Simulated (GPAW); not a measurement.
Runs of GPAW 26.7.0 on In. It takes space group P6_3/mmc (No. 194, hexagonal). Conventional cell: a = 3.335 Å, b = 3.335 Å, c = 5.509 Å, α = 90.00°, β = 90.00°, γ = 120.00°. Around In (site symmetry -6m2) lie 12 In at 3.34 to 3.36 Å. This isn't the form of In at room conditions, which is tetragonal.

| task | level | potentials or basis | cell | k mesh | optimizer | fmax | max steps | convergence | gap on the mesh (eV) | pressure (GPa) | relaxed volume (Å³/atom) |
| --- | --- | --- | --- | --- | --- | --- | --- | --- | --- | --- | --- |
| relaxation of cell and atoms | PBEsol+D4 | PAW data sets generated in the run's folder for this functional, pw | relaxed | 8 × 8 × 4 | BFGS | 0.02 eV/Å | 60 | density=1e-05 forces=0.0001 | none | 0.0 | (a) |
| relaxation of cell and atoms | PBEsol+D3(BJ) | PAW data sets generated in the run's folder for this functional, pw | relaxed | 8 × 8 × 4 | BFGS | 0.02 eV/Å | 60 | density=1e-05 forces=0.0001 | none | 0.0 | (b) |
| relaxation of cell and atoms | PBEsol | PAW data sets generated in the run's folder for this functional, pw | relaxed | 8 × 8 × 4 | BFGS | 0.02 eV/Å | 60 | density=1e-05 forces=0.0001 | none | 0.0 | 25.82 |
| relaxation of cell and atoms | PBEsol+D3(BJ)+ATM | PAW data sets generated in the run's folder for this functional, pw | relaxed | 8 × 8 × 4 | BFGS | 0.02 eV/Å | 60 | density=1e-05 forces=0.0001 | none | 0.0 | 24.56 |
| relaxation of cell and atoms | PBEsol+D3 | PAW data sets generated in the run's folder for this functional, pw | relaxed | 8 × 8 × 4 | BFGS | 0.02 eV/Å | 60 | density=1e-05 forces=0.0001 | none | 0.0 | 25.10 |

Alike in all rows: no spin polarisation; cutoff (eV) 600; smearing fermi-dirac 0.05 eV.

Question: Estimate the missing entries.

Answer: (a) 25.03; (b) 24.44.

Caveats: the real-space grid changes only in steps as the cell moves; pairwise dispersion overbinds metals, which lowers pressure and volume (some runs).

A k mesh can miss the band edges, and the runs leave out spin-orbit coupling on In.

A gap of «none» marks a metal or a gap under the smearing width.

Timing: 5 timed runs behind this (inputs of 2 atoms) took 2.8 to 2.9 min of wall time each (median 2.9 min), on one thread of Arm Neoverse V2. Of these: PBEsol+D3(BJ) cell relaxation, 2.8 min; PBEsol cell relaxation, 2.9 min; PBEsol+D3 cell relaxation, 2.9 min; PBEsol+D4 cell relaxation, 2.9 min. This isn't a like-for-like benchmark. The hosts were shared, so the times are rough.
